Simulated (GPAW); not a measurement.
Runs of GPAW 26.7.0 on FeO (Wuestite). The structure is cubic, space group Fm-3m (No. 225). Conventional cell: a = 4.311 Å, b = 4.311 Å, c = 4.311 Å, α = 90.00°, β = 90.00°, γ = 90.00°. Fe (site symmetry m-3m) has 6 O at 2.16 Å as nearest neighbours. O (site symmetry m-3m) has 6 Fe at 2.16 Å as nearest neighbours. 

```csv
cell,target pressure,gap on the mesh (eV),pressure (GPa),moment (μB)
relaxed to 5 GPa,5 GPa,none,5.0,(a)
relaxed,-,none,0.2,4.00
relaxed to 30 GPa,30 GPa,none,29.9,3.73
relaxed to 10 GPa,10 GPa,none,10.0,3.98
relaxed to 20 GPa,20 GPa,none,20.3,3.83
relaxed to 2 GPa,2 GPa,none,2.0,4.00
```

Alike in all rows: task relaxation of cell and atoms; level PBEsol; potentials or basis PAW data sets generated in the run's folder for this functional, pw; spin collinear, ferromagnetic start; k mesh 9 × 9 × 9; cutoff (eV) 800; smearing fermi-dirac 0.05 eV.

Q: Estimate the missing entries.

A: (a) 3.99.

Caveats: each step starts from the last one's moments, so a moment once lost doesn't come back; the real-space grid changes only in steps as the cell moves; a cell with one magnetic atom can't hold antiferromagnetic order, which such compounds often take; semilocal functionals often make such compounds metallic where correlation or magnetic order opens a gap, which also shifts bond lengths.

A gap of «none» marks a metal or a gap under the smearing width.

Cost: 6 timed runs behind this (PBEsol cell relaxation; inputs of 2 atoms) took 64 to 85 s of wall time each (median 82 s), on one thread of Arm Neoverse V1. The hosts were shared with other jobs, which can slow a run.
